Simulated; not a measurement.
All numbers below come from an electronic-structure code, DFT PBE, scalar-relativistic, plane waves, PAW. Settings: cutoff 420 eV, Γ-centred meshes spaced at most about 0.3 Å⁻¹, and about 0.25 Å⁻¹ or finer for metals (2π included), Gaussian smearing. No spin polarisation.

Temperature and zero-point effects are left out.

Two relaxed structures of OsSe2:

A.

```xyz
12
Lattice="6.0100 0.0000 0.0000 0.0000 6.0100 0.0000 0.0000 0.0000 6.0100" Properties=species:S:1:pos:R:3 pbc="T T T"
Os    0.0000    3.0050    3.0050
Os    3.0050    3.0050    0.0000
Os    3.0050    0.0000    3.0050
Os    0.0000    0.0000    0.0000
Se    2.2688    0.7362    5.2738
Se    0.7362    5.2738    2.2688
Se    5.2738    2.2688    0.7362
Se    3.7412    3.7412    3.7412
Se    2.2688    2.2688    2.2688
Se    0.7362    3.7412    5.2738
Se    5.2738    0.7362    3.7412
Se    3.7412    5.2738    0.7362
```

B.

```xyz
3
Lattice="3.0338 0.0000 0.0000 0.0000 3.0338 0.0000 0.0000 0.0000 7.4358" Properties=species:S:1:pos:R:3 pbc="T T T"
Os    0.0000    0.0000    0.0000
Se    1.5169    1.5169    1.5671
Se    1.5169    1.5169    5.8687
```

Task: Which would you expect to be lower, and how large is the difference?

Result: A is lower, by 0.52 eV/atom. A has the pyrite type, space group Pa-3 (No. 205), 18.1 Å³/atom and no gap on its mesh; B has space group P4/mmm (No. 123), 22.8 Å³/atom and no gap. Counting Se atoms around Os (those within 1.25 times the shortest such distance or 1.15 times the sum of covalent radii, 1.27 where that leaves under three), A has Os 6 and B has Os 8. A holds Se–Se pairs (shortest 2.55 Å); in B the shortest Se–Se distance is 3.03 Å. In A, Os has 6 Se at 2.50 Å; Se has 3 Os at 2.50 Å and 1 Se at 2.55 Å. In B, around Os lie 8 Se at 2.66 Å and 4 Os at 3.03 Å; Se has 4 Os at 2.66 Å and 5 Se at 3.03–3.13 Å. Origin: A, reached from a Materials Project cell; B, invented.

No dispersion correction is applied, so the spacing and binding between layers, chains or molecules are poorly described (P4/mmm), and this can change margins and order among such cells. These runs have no spin–orbit coupling, which can matter for Os. Cells relaxed within their symmetry can be saddle points.
